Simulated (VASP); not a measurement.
# SnS (F-43m) in VASP: further runs

One crystal, SnS, is run at these levels: PBE; tasks: single point.

All numbers are computed with VASP 6.6.1; they aren't measurements. Logs are shortened: lines on timing, memory, paths and dates and some standing lists are left out, and cuts for length are marked.

**1. The undisturbed crystal**

Symmetry: F-43m, No. 216, cubic system. Conventional cell: a = 6.530 Å, b = 6.530 Å, c = 6.530 Å, α = 90.00°, β = 90.00°, γ = 90.00°. Around Sn (site symmetry -43m) lie 4 S at 2.83 Å. Around S (site symmetry -43m) lie 4 Sn at 2.83 Å.

Measurements of this composition are mostly on another form, of space group No. 62.

**2. Single point, PBE (grid = ENCUT=250 dk=0.45 cell=3x3x2 ISMEAR=0 SIGMA=0.05 LREAL=Auto EDIFF=1e-06)**

File INCAR:

```
PREC     = Accurate       # precision mode
ENCUT    = 250            # plane-wave cutoff, eV
EDIFF    = 1E-6           # SCF threshold, eV
ISMEAR   = 0              # smearing method
SIGMA    = 0.05           # smearing width, eV
LREAL    = Auto         
LASPH    = T              # aspherical terms in the spheres
NELM     = 120            # most SCF steps
ALGO     = Fast           # electronic algorithm
ISIF     = 2              # what is computed and relaxed
LWAVE    = F              # write WAVECAR
LCHARG   = F              # write CHGCAR
GGA      = PE             # functional
NBANDS   = 192            # bands
```

File KPOINTS:

```
regular mesh
0
Gamma
  2 2 2
```

File POSCAR:

```
SnS
1.0
    0.0000000000      9.7954260000      9.7954260000
    9.7954260000      0.0000000000      9.7954260000
    6.5302840000      6.5302840000      0.0000000000
S Sn
18 18
Direct
    0.0000000000      0.0000000000      0.0000000000
    0.0833333333      0.0833333333      0.1250000000
    0.0833333333      0.4166666667      0.1250000000
    0.0833333333      0.4166666667      0.6250000000
    0.0833333333      0.7500000000      0.1250000000
    0.0833333333      0.7500000000      0.6250000000
    0.4166666667      0.0833333333      0.1250000000
    0.4166666667      0.0833333333      0.6250000000
    0.4166666667      0.4166666667      0.1250000000
    0.4166666667      0.4166666667      0.6250000000
    0.4166666667      0.7500000000      0.1250000000
    0.4166666667      0.7500000000      0.6250000000
    0.7500000000      0.0833333333      0.1250000000
    0.7500000000      0.0833333333      0.6250000000
    0.7500000000      0.4166666667      0.1250000000
    0.7500000000      0.4166666667      0.6250000000
    0.7500000000      0.7500000000      0.1250000000
    0.7500000000      0.7500000000      0.6250000000
    0.0000000000      0.0000000000      0.5000000000
    0.0000000000      0.3333333333      0.0000000000
    0.0000000000      0.3333333333      0.5000000000
    0.0000000000      0.6666666667      0.0000000000
    0.0000000000      0.6666666667      0.5000000000
    0.3333333333      0.0000000000      0.0000000000
    0.3333333333      0.0000000000      0.5000000000
    0.3333333333      0.3333333333      0.0000000000
    0.3333333333      0.3333333333      0.5000000000
    0.3333333333      0.6666666667      0.0000000000
    0.3333333333      0.6666666667      0.5000000000
    0.6666666667      0.0000000000      0.0000000000
    0.6666666667      0.0000000000      0.5000000000
    0.6666666667      0.3333333333      0.0000000000
    0.6666666667      0.3333333333      0.5000000000
    0.6666666667      0.6666666667      0.0000000000
    0.6666666667      0.6666666667      0.5000000000
    0.0833333333      0.0833333333      0.6250000000
```

Potentials or basis: VASP PAW PBE potentials, release 64 (S, Sn_d).

Run with:

```console
$ cat potpaw_PBE.64/S/POTCAR potpaw_PBE.64/Sn_d/POTCAR > POTCAR
$ mpirun -np 1 vasp_std > vasp.out
```

OUTCAR:

```text
PREC = Accurate
   ENCUT = 250
   EDIFF = 1E-6
   ISMEAR = 0
   LREAL = Auto
   LASPH = T
   NELM = 120
   ISIF = 2
   GGA = PE

 Found      6 irreducible k-points:

 Following reciprocal coordinates:
            Coordinates               Weight
  0.000000  0.000000  0.000000      1.000000
  0.500000  0.000000  0.000000      2.000000
  0.500000  0.500000  0.000000      1.000000
  0.000000  0.000000  0.500000      1.000000
  0.500000  0.000000  0.500000      2.000000
  0.500000  0.500000  0.500000      1.000000
   k-points           NKPTS =      6   k-points in BZ     NKDIM =      6   number of bands    NBANDS=    192
   number of dos      NEDOS =    301   number of ions     NIONS =     36
   total plane-waves  NPLWV = 248832
   dimension x,y,z NGX =    72 NGY =   72 NGZ =   48
   dimension x,y,z NGXF=   144 NGYF=  144 NGZF=   96
   ions per type =              18  18
   NGX,Y,Z   is equivalent  to a cutoff of   8.64,  8.64,  8.64 a.u.
   NGXF,Y,Z  is equivalent  to a cutoff of  17.28, 17.28, 17.28 a.u.
 SYSTEM =  unknown system
   PREC   = accura    normal or accurate (medium, high low for compatibility)
   ISTART =      0    job   : 0-new  1-cont  2-samecut
   ICHARG =      2    charge: 1-file 2-atom 10-const
   ISPIN  =      1    spin polarized calculation?
   LNONCOLLINEAR =      F non collinear calculations
   LSORBIT =      F    spin-orbit coupling
   LASPH  =      T    aspherical Exc in radial PAW
   ENCUT  =  250.0 eV  18.37 Ry    4.29 a.u.  17.86 17.86 11.91*2*pi/ulx,y,z
   NELM   =    120;   NELMIN=  2; NELMDL= -5     # of ELM steps
   EDIFF  = 0.1E-05   stopping-criterion for ELM
   LREAL  =      T    real-space projection
   EDIFFG = 0.1E-04   stopping-criterion for IOM
   NSW    =      0    number of steps for IOM
   IBRION =     -1    ionic relax: 0-MD 1-quasi-New 2-CG
   NFREE  =      0    steps in history (QN), initial steepest desc. (CG)
   ISIF   =      2    stress and relaxation
   ISYM   =      2    0-nonsym 1-usesym 2-fastsym
   POTIM  = 0.5000    time-step for ionic-motion
   TEBEG  =    0.0;   TEEND  =   0.0 temperature during run
   PSTRESS=    0.0 pullay stress
   NELECT =     360.0000    total number of electrons
   NUPDOWN=      -1.0000    fix difference up-down
   EMIN   =  10.00;   EMAX   =-10.00  energy-range for DOS
   EFERMI =   0.00;   METHOD = LEGACY
   ISMEAR =     0;   SIGMA  =   0.05  broadening in eV -4-tet -1-fermi 0-gaus
   EFERMI_NEDOS =   21; number of points for ismear=-14 and -15
   IALGO  =     68    algorithm
   IMIX   =      4    mixing-type and parameters
     AMIX     =   0.40;   BMIX     =  1.00
     AMIX_MAG =   1.60;   BMIX_MAG =  1.00
  volume/ion in A,a.u.               =      34.81       234.91
  Fermi-wavevector in a.u.,A,eV,Ry     =   1.080205  2.041291 15.875854  1.166842
  Thomas-Fermi vector in A             =   2.216190
   LORBIT       =      0    0 simple, 1 ext, 2 COOP (PROOUT), +10 PAW based schemes
   GGA     = PE    functional components
   LHFCALC =     F    Hartree Fock is set to
   AEXX    =    0.0000 exact exchange contribution
   IVDW    =     0    specifies the selected vdW correction
   LEPSILON=     F    determine dielectric tensor
   LRPA    =     F    only Hartree local field effects (RPA)
 non-spin polarized calculation
 RMM-DIIS sequential band-by-band and
 Gauss-broadening in eV      SIGMA  =   0.05
  energy-cutoff  :      250.00
  volume of cell :     1253.17
 maximum number of plane-waves:     11268
 NGX is ok and might be reduce to    72
   NGX = 35   NGY = 35   NGZ = 23

 number of electron     359.9999078 magnetization

 Free energy of the ion-electron system (eV)
  ---------------------------------------------------
  ext. energy  EPLUGINS =         0.00000000
  ---------------------------------------------------
  free energy    TOTEN  =      -145.86093275 eV

  energy without entropy =     -145.83439747  energy(sigma->0) =     -145.84766511

 E-fermi :   3.4237     XC(G=0):  -7.9582

 val. band max:        3.4032662397   @ k =   0.5000   0.5000   0.5000
 cond. band min:       3.4267823873   @ k =   0.5000   0.0000   0.5000
 fundamental gap:      0.0235161476
 Fermi energy:         3.4237200499

 k-point     1 :       0.0000    0.0000    0.0000
  band No.  band energies     occupation
      1     -18.5155      2.00000
      2     -18.4889      2.00000
      3     -18.4497      2.00000
      4     -18.4475      2.00000
      5     -18.4462      2.00000
      6     -18.4460      2.00000
[... 184 lines left out ...]
    191       5.2216      0.00000
    192       5.3292      0.00000

 k-point     2 :       0.5000    0.0000    0.0000
  band No.  band energies     occupation
      1     -18.5155      2.00000
      2     -18.4889      2.00000
      3     -18.4497      2.00000
      4     -18.4476      2.00000
      5     -18.4462      2.00000
      6     -18.4461      2.00000
[... 184 lines left out ...]
    191       4.9835      0.00000
    192       5.2100      0.00000

 k-point     3 :       0.5000    0.5000    0.0000
  band No.  band energies     occupation
      1     -18.5155      2.00000
      2     -18.4889      2.00000
      3     -18.4497      2.00000
      4     -18.4475      2.00000
      5     -18.4462      2.00000
      6     -18.4460      2.00000
[... 184 lines left out ...]
    191       5.2041      0.00000
    192       5.4937      0.00000

 k-point     4 :       0.0000    0.0000    0.5000
  band No.  band energies     occupation
      1     -18.5155      2.00000
      2     -18.4889      2.00000
      3     -18.4496      2.00000
      4     -18.4475      2.00000
      5     -18.4461      2.00000
      6     -18.4460      2.00000
[... 184 lines left out ...]
    191       5.3364      0.00000
    192       5.4181      0.00000

 k-point     5 :       0.5000    0.0000    0.5000
  band No.  band energies     occupation
      1     -18.5155      2.00000
      2     -18.4889      2.00000
      3     -18.4496      2.00000
      4     -18.4475      2.00000
      5     -18.4461      2.00000
      6     -18.4460      2.00000
[... 184 lines left out ...]
    191       5.0942      0.00000
    192       5.2511      0.00000

 k-point     6 :       0.5000    0.5000    0.5000
  band No.  band energies     occupation
      1     -18.5155      2.00000
      2     -18.4889      2.00000
      3     -18.4496      2.00000
      4     -18.4475      2.00000
      5     -18.4461      2.00000
      6     -18.4460      2.00000
[... 184 lines left out ...]
    191       5.0117      0.00000
    192       5.1065      0.00000

------------------------ aborting loop because EDIFF is reached ----------------------------------------

  FORCE on cell =-STRESS in cart. coord.  units (eV):
  Direction    XX          YY          ZZ          XY          YZ          ZX
  --------------------------------------------------------------------------------------
  -------------------------------------------------------------------------------------
  Total       -9.2380426     -9.2380426     -9.3205438     -3.7616588      2.8694916      2.8694913
  in kB      -11.8108681    -11.8108681    -11.9163462     -4.8092933      3.6686545      3.6686542
  external PRESSURE =     -11.8460275 kB  Pullay stress =       0.0000000 kB

 VOLUME and BASIS-vectors are now :
 -----------------------------------------------------------------------------
  energy-cutoff  :      250.00
  volume of cell :     1253.17
      direct lattice vectors                 reciprocal lattice vectors
     0.000000000  9.795426000  9.795426000    -0.051044232  0.051044232  0.051044232
     9.795426000  0.000000000  9.795426000     0.051044232 -0.051044232  0.051044232
     6.530284000  6.530284000  0.000000000     0.076566348  0.076566348 -0.076566348

 POSITION                                       TOTAL-FORCE (eV/Angst)
 -----------------------------------------------------------------------------------
      0.00000      0.00000      0.00000        -1.119012     -1.119012      1.208913
      1.63257      1.63257      1.63257         0.365662      0.365662      0.033289
      4.89771      1.63257      4.89771         0.073623      0.201938     -0.204548
      8.16286      4.89771      4.89771        -0.184031     -0.166211     -0.297438
      8.16286      1.63257      8.16285        -0.169567      0.223233     -0.246103
     11.42800      4.89771      8.16285         0.177903     -0.169494      0.238161
[... 28 lines left out ...]
      9.79543      9.79543     13.06057         0.016867      0.016867      0.137764
      4.89771      4.89771      1.63257         1.410593      1.410593     -1.467663
 -----------------------------------------------------------------------------------
    total drift:                               -0.000439     -0.000439     -0.000650

  FREE ENERGIE OF THE ION-ELECTRON SYSTEM (eV)
  ---------------------------------------------------
  free  energy   TOTEN  =      -145.8609327493 eV

  energy  without entropy=     -145.8343974650  energy(sigma->0) =     -145.84766511
```

Run time: 12 min. Hardware: 1 thread of AMD EPYC 9R45 (Zen 5), shared host; peak memory 0.67 GiB.

The run converged, but a check on its numbers failed (symmetry, net force, bounds or a known fault of this set-up), so they aren't taken as properties of the crystal.

Caveat: the k mesh is coarse (spacing up to 0.42 Å⁻¹), so the values aren't converged; the cutoff lies under the usual one of these potentials, so the numbers hold a large basis-set error.

**3. Single point, PBE (grid = ENCUT=350 dk=0.45 cell=3x3x2 ISMEAR=0 SIGMA=0.05 LREAL=Auto EDIFF=1e-06)**

Edit INCAR of step 2 so:

```diff
@@ -1,3 +1,3 @@
 PREC     = Accurate       # precision mode
-ENCUT    = 250            # plane-wave cutoff, eV
+ENCUT    = 350            # plane-wave cutoff, eV
 EDIFF    = 1E-6           # SCF threshold, eV
```

KPOINTS is that of step 2.

POSCAR is that of step 2.

Potentials or basis: VASP PAW PBE potentials, release 64 (S, Sn_d).

Run with:

```console
$ cat potpaw_PBE.64/S/POTCAR potpaw_PBE.64/Sn_d/POTCAR > POTCAR
$ mpirun -np 1 vasp_std > vasp.out
```

It took 22 min on 1 thread of AMD EPYC 9R45 (Zen 5), shared host; peak memory 1.1 GiB.

These settings aren't checked as converged: the numbers below hold their error.

What came out:

```yaml
Free_energy: -145.9176 eV
Pressure: -0.8 GPa
Largest_force: 2.477 eV/Å
Band_gap_on_the_k_mesh: none (metal or under the smearing width)
```

Caveat: the k mesh is coarse (spacing up to 0.42 Å⁻¹), so the values aren't converged.

**4. Single point, PBE (grid = ENCUT=350 dk=0.45 cell=3x3x2 ISMEAR=0 SIGMA=0.2 LREAL=Auto EDIFF=1e-06)**

Edit INCAR of step 3 so:

```diff
@@ -4,3 +4,3 @@
 ISMEAR   = 0              # smearing method
-SIGMA    = 0.05           # smearing width, eV
+SIGMA    = 0.2            # smearing width, eV
 LREAL    = Auto
```

KPOINTS is that of step 3.

POSCAR is that of step 3.

Run with:

```console
$ cat potpaw_PBE.64/S/POTCAR potpaw_PBE.64/Sn_d/POTCAR > POTCAR
$ mpirun -np 1 vasp_std > vasp.out
```

Wall time 23 min (1 thread of AMD EPYC 9R45 (Zen 5), shared host); peak memory 1.1 GiB.

The run converged, but some of its settings lie outside the range that counts as converged, so its numbers aren't taken as properties of the crystal.

What came out:

```
Free energy            : -146.0610 eV
Pressure               : -0.8 GPa
Largest force          : 2.416 eV/Å
Band gap on the k mesh : none (metal or under the smearing width)
```

Caveat: the k mesh is coarse (spacing up to 0.42 Å⁻¹), so the values aren't converged.
